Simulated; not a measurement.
The system is EuZn2P2.

```
CELL_PARAMETERS angstrom
4.06419 0.00000 0.00000
-2.03209 3.51969 0.00000
0.00000 0.00000 6.91073
ATOMIC_POSITIONS crystal
Eu 0.00000 0.00000 0.00000
Zn 0.33333 0.66667 0.63406
Zn 0.66667 0.33333 0.36594
P 0.33333 0.66667 0.27023
P 0.66667 0.33333 0.72977
```

The cell is a database's computed one.

Alike in all runs: program unnamed; functional PBE; potentials or basis built-in PAW; cutoff 420 eV (not typed: the program's choice for these potentials); k mesh 8 × 8 × 4; occupations fermi-dirac, width 0.05 eV.

Starts and where they ended:

```csv
start,free energy over the lowest (meV/atom),net moment (μB),site or absolute moments (μB),gap
no spin polarisation,1402.0,-,-,none (metal or under the smearing width)
"collinear spin, random start of up to 7.07 μB",0.0,-7.00,Eu -6.73; Zn -0.00; P +0.02,none (metal or under the smearing width)
"collinear spin, ferromagnetic start of up to 7 μB",0.0,7.00,Eu +6.73; Zn +0.00; P -0.02,none (metal or under the smearing width)
```

Allowing spin polarisation gains 1402 meV/atom. A still lower state may exist.

Caveats: without U or exact exchange the f levels are misplaced, which can close gaps and shift moments and volumes; spin-orbit coupling is left out, which moves the levels of the heavy elements (some runs); a cell with one magnetic atom can't hold antiferromagnetic order, which such compounds often take (some runs).

Run times: 3 timed runs behind this (PBE single point; inputs of 5 atoms) needed 2.6 to 4.4 s of wall time each, on 2 threads of AMD EPYC 9R45 (Zen 5). Launch command: `dft run input.yaml --threads 2 --pin off --max-ram 5632MiB --backend cpu --events-out ev --progress --plain --runs-dir out`. The hosts were shared, so the times are rough. The program was a development build.
